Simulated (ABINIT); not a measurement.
The system is ZrO2.

```
Zr O
1.0
     0.00000    2.54507    2.54507
     2.54507    0.00000    2.54507
     2.54507    2.54507    0.00000
Zr O
1 2
Direct
  0.00000 0.00000 0.00000
  0.75000 0.75000 0.75000
  0.25000 0.25000 0.25000
```

Measurements of this composition are mostly on another form, of space group No. 14.

Base run:

```yaml
Program: ABINIT 10.8.3 (patched build)
Functional: WC
Potentials_or_basis: JTH PAW PBE v2.0
Cutoff: 626 eV
k_mesh: 9 × 9 × 9
Occupations: fermi-dirac, width 0.05 eV
Spin: no spin polarisation
```

Its results: band gap on the k mesh 3.35 eV, indirect (least direct gap 3.84 eV); pressure -3.9 GPa.

Q: After a change of settings the same cell gave: band gap on the k mesh 3.45 eV, indirect (least direct gap 3.93 eV); pressure 7.7 GPa. Which change was it?
A. functional from WC to RPBE
B. functional from WC to PBEsol; k mesh from 9 × 9 × 9 to 7 × 7 × 7
C. functional from WC to SOGGA
D. functional from WC to LDA; potentials or basis from JTH PAW PBE v2.0 to JTH PAW LDA v2.0

A: A.

RPBE binds less tightly than WC, so the same cell stands under more pressure.

Caveats: the PAW data sets were made with another functional, which shifts forces and pressure a little.

Runs at the PBE level aren't shown here.

Wall time of the runs with 3 atoms in the input: PBEsol single point, 18 s; LDA band structure, 47 s; WC band structure, 50 s; RPBE band structure, 50 s; SOGGA band structure, 61 s. They ran on one thread of Arm Neoverse V2. Launch command: `abinit run.abi > log 2>&1`. This isn't a like-for-like benchmark. The hosts were shared with other jobs, which can slow a run.
